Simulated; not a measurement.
# LaSF, settings compared

The input file (plane waves):

```yaml
crystal:
  lattice:
    - [4.04986552, 0.0, 0.0]
    - [0.0, 4.04986552, 0.0]
    - [0.0, 0.0, 6.98706563]
  atoms:
    - { symbol: F, position: [0.75, 0.25, 0.0] }
    - { symbol: F, position: [0.25, 0.75, 0.0] }
    - { symbol: La, position: [0.25, 0.25, 0.2305] }
    - { symbol: La, position: [0.75, 0.75, 0.7695] }
    - { symbol: S, position: [0.25, 0.25, 0.648] }
    - { symbol: S, position: [0.75, 0.75, 0.352] }
  symmetry: { tolerance: 0.0003 }
kpoints:
  mp_grid: { grid: [5, 5, 3], shift: [0, 0, 0] }
magnetization:
  spin_polarized: false
scf:
  occupations: { method: fermi_dirac }
hamiltonian:
  pseudopotentials: { kind: paw }
  xc: r2scan
basis:
  ecutwfc: 500
output:
  forces: true
  stress: true
  eigenvalues: true
relax:
  max_steps: 40
  cell: {}
```

Launch command:

```bash
dft run input.yaml --threads 1 --pin off --max-ram 2560MiB --backend cpu --events-out ev --progress --plain --runs-dir out
```

Origin of the cell: a database entry, scaled a little.

The smearing width isn't typed, so it takes its default of 0.1 eV.

Output of this run (shortened):

```
Pseudopotentials: kind: paw
Pseudopotential: F, paw, valence charge 7, recommended cutoff 500 eV (meta_gga), F.paw
Pseudopotential: La, paw, valence charge 11, recommended cutoff 500 eV (meta_gga), La.paw
Pseudopotential: S, paw, valence charge 6, recommended cutoff 500 eV (meta_gga), S.paw
Functional definition: r2SCAN
  exchange = r2scan_x(k0 = k0, k1 = k1, a1 = a1)
  correlation = r2scan_c
Crystal: 6 atoms, lattice volume = 114.598 Å³
Basis set: ecut = 500 eV, 2961 PW (Γ), exchange–correlation on 120×120×216 points (64 copies of the dense FFT grid, shifted against one another)
Bands: 30, of which v1, the nominal top of the filled ones, is band 24 counted from 1 (23 counted from 0)
Symmetry: 16 space group operations
[… 11 lines left out …]
Initial density: superposition of atomic densities (neutral atoms: chi_scale 0, normalization atom), corrected by the library's trained network
Functional: x = r2scan, c = r2scan; τ floored in thin density (d = 2e-4 eV/Å³)
SCF iter   1: F=—  HF=-15975.357639 eV  Δρ=1.07e-2  dr2=1.59e-1  dr2_τ=8.63e-2
SCF iter   2: F=—  HF=-15975.448025 eV  Δρ=4.69e-3  dr2=2.18e-2  dr2_τ=2.22e-3  defer=3
SCF iter   3: F=—  HF=-15975.444154 eV  Δρ=1.47e-3  dr2=2.27e-3  dr2_τ=2.16e-4  defer=3
SCF iter   4: F=—  HF=-15975.444219 eV  Δρ=6.07e-4  dr2=2.25e-4  dr2_τ=2.70e-5  defer=3
SCF iter   5: F=—  HF=-15975.444280 eV  Δρ=9.87e-5  dr2=1.16e-5  dr2_τ=5.90e-7  defer=3
SCF iter   6: F=—  HF=-15975.444286 eV  Δρ=4.07e-5  dr2=1.81e-6  dr2_τ=9.54e-8  defer=3
SCF iter   7: F=-15975.444286 eV  HF=-15975.444286 eV  Δρ=4.99e-6  dr2=3.52e-8  dr2_τ=2.87e-9
relax step   1: F+E_penalty+E_count = -15975.444286 eV  Δ(F+E_penalty+E_count) = +0.000e0 eV  max|allowed force component| = 1.775e-1 eV/Å  Δτ_max = 0.0000 Å  P = -0.008 GPa  Ω = 114.598 Å³ […]
relax step   2: F+E_penalty+E_count = -15975.435486 eV  Δ(F+E_penalty+E_count) = +8.800e-3 eV  max|allowed force component| = 3.036e-1 eV/Å  Δτ_max = 0.0693 Å  P = +0.052 GPa  Ω = 114.603 Å³ […]
relax step   3: F+E_penalty+E_count = -15975.448560 eV  Δ(F+E_penalty+E_count) = -4.274e-3 eV  max|allowed force component| = 5.614e-2 eV/Å  Δτ_max = 0.0265 Å  P = +0.058 GPa  Ω = 114.541 Å³ […]
relax step   4: F+E_penalty+E_count = -15975.448730 eV  Δ(F+E_penalty+E_count) = -1.709e-4 eV  max|allowed force component| = 2.508e-2 eV/Å  Δτ_max = 0.0059 Å  P = -0.021 GPa  Ω = 114.627 Å³ […]
relax step   5: F+E_penalty+E_count = -15975.448795 eV  Δ(F+E_penalty+E_count) = -6.431e-5 eV  max|allowed force component| = 2.596e-4 eV/Å  Δτ_max = 0.0018 Å  P = -0.004 GPa  Ω = 114.607 Å³ […]
relax step   6: F+E_penalty+E_count = -15975.448784 eV  Δ(F+E_penalty+E_count) = +1.039e-5 eV  max|allowed force component| = 3.715e-4 eV/Å  Δτ_max = 0.0000 Å  P = -0.004 GPa  Ω = 114.607 Å³  stress off target by 5.18e-3 GPa […]
SCF 6 converged in 5 iterations: F = -15975.448784 eV  dr2 = 2.11e-12
basis re-selected at this cell: Δ(F+E_penalty+E_count) = +1.039e-5 eV, ΔP = +0.000 GPa vs the last step (what re-selecting the basis moved, of the pressure what is left beyond the Pulay corre […]
SCF converged after 5 iterations
Free energy (F): -15975.448784 eV
Harris-Foulkes:  -15975.448784 eV  (|F-HF|=1.82e-12)
Internal energy: -15975.448772 eV  (E = F + TS)
E sigma→0 (E₀):  -15975.448778 eV
Entropy (-TS):   -0.000013 eV (-0.002 meV/atom)
Fermi energy:    9.995670 eV
--- Per-component energies (eV) ---
  E_band       = -110.396172
  E_kinetic    = 1014.185822
  E_local      = -2135.222655  (includes V_loc(G=0)·N_el)
  E_nonlocal   = 390.844575
  E_hartree    = 800.081858
  E_xc         = -609.961048
  E_vxc        = -745.866917  (∫ρ·V_xc dr)
  E_paw        = -12501.184833  (= ΣΔE_a)
  E_vpaw       = -276.032453  (= ΣTr[D̂ρ^β])
  E_aug_tail   = 0.002030  (compensation charges beyond the density's cutoff)
  E_vtau       = 41.529700  (kinetic-family band-sum trace: ∫τ·v_τ [+ j·A + Jᵃ·Aᵃ] dr)
  E_ewald      = -2934.049229
  E_core_change = -0.145292  (= ΣΔE_core)
  E_smearing   = -0.000013  (= −TS)
  Σ components = -15975.448784   (vs F -15975.448784, Δ=0.00e0)
--- Forces (eV/Å), atoms counted from 1 ---
  atom   1  F      0.000000     0.000000    -0.000000
  atom   2  F      0.000000     0.000000     0.000000
  atom   3  La     0.000000     0.000000    -0.000371
  atom   4  La     0.000000     0.000000     0.000371
  atom   5  S      0.000000     0.000000     0.000120
  atom   6  S      0.000000     0.000000    -0.000120
  max |Σ_I F_I| component: 1.04e-17 eV/Å
--- Stress (GPa, compression-positive) ---
       -0.005185       0.000000       0.000000
        0.000000      -0.005185       0.000000
        0.000000       0.000000      -0.000586
  P = ⅓ Tr σ = -0.0037 GPa (-0.037 kbar)
--- Relaxed structure (5 steps of the walk, 4 accepted, 1 SCFs on fresh bases) ---
  F+E_penalty+E_count = -15975.448784 eV   max|allowed force component| = 3.715e-4 eV/Å   (the final SCF, on the basis selected at the relaxed cell)
  cell:  # Å, volume = 114.6072 Å³
    - [4.054658, 0.0, 0.0]
    - [0.0, 4.054658, 0.0]
    - [0.0, 0.0, 6.971134]
  atoms:
    - { symbol: F, position: [0.750000, 0.250000, 0.0] }
    - { symbol: F, position: [0.250000, 0.750000, 0.0] }
    - { symbol: La, position: [0.250000, 0.250000, 0.229942] }
    - { symbol: La, position: [0.750000, 0.750000, 0.770058] }
    - { symbol: S, position: [0.250000, 0.250000, 0.651618] }
    - { symbol: S, position: [0.750000, 0.750000, 0.348382] }
```

The same input was run again with these changes:

1. `basis.xc_grid` default → 1
2. `scf.n_extra_bands` default → 8; `scf.eigensolver.kind` default → davidson; `basis.precision` default → f64
3. `hamiltonian.hubbard` default → { sites: [{ species: La, l: f, u_eff: 1.0 }], double_counting: fll }; `scf.initial_density.chi_scale` default → 0.0; `basis.ecutwfc` 500 → "350 eV"
4. `scf.occupations` { method: fermi_dirac } → default; `scf.max_iter` default → 100

```tsv
run	end	SCF iterations	volume (Å³/atom)	max force component (eV/Å)	moment (μB)	ΔE(σ→0) (meV/atom)
base	converged	35	19.10	0.000	–	0
1	converged	35	19.10	0.000	–	-0.15
2	converged	53	19.10	0.000	–	0.00
3	converged	51	19.15	0.000	–	–
4	input refused	0	–	–	–	–
```

Energies are compared only where functional, datasets, charge and starting cell are the same.

Not properties of the system: run 3 (too coarse or loose: `basis.ecutwfc` = "350 eV").

Caveats of the base run: no spin-orbit coupling, though heavy elements are present; the relaxation held the start's symmetry, so the end may be a saddle point.

Run 3: the cutoff lies below the datasets' advice.

The base run ran for 23 s on 1 thread of Intel(R) Xeon(R) 6975P-C (Granite Rapids) (shared host), peak memory 0.65 GiB, from the program's own first density.
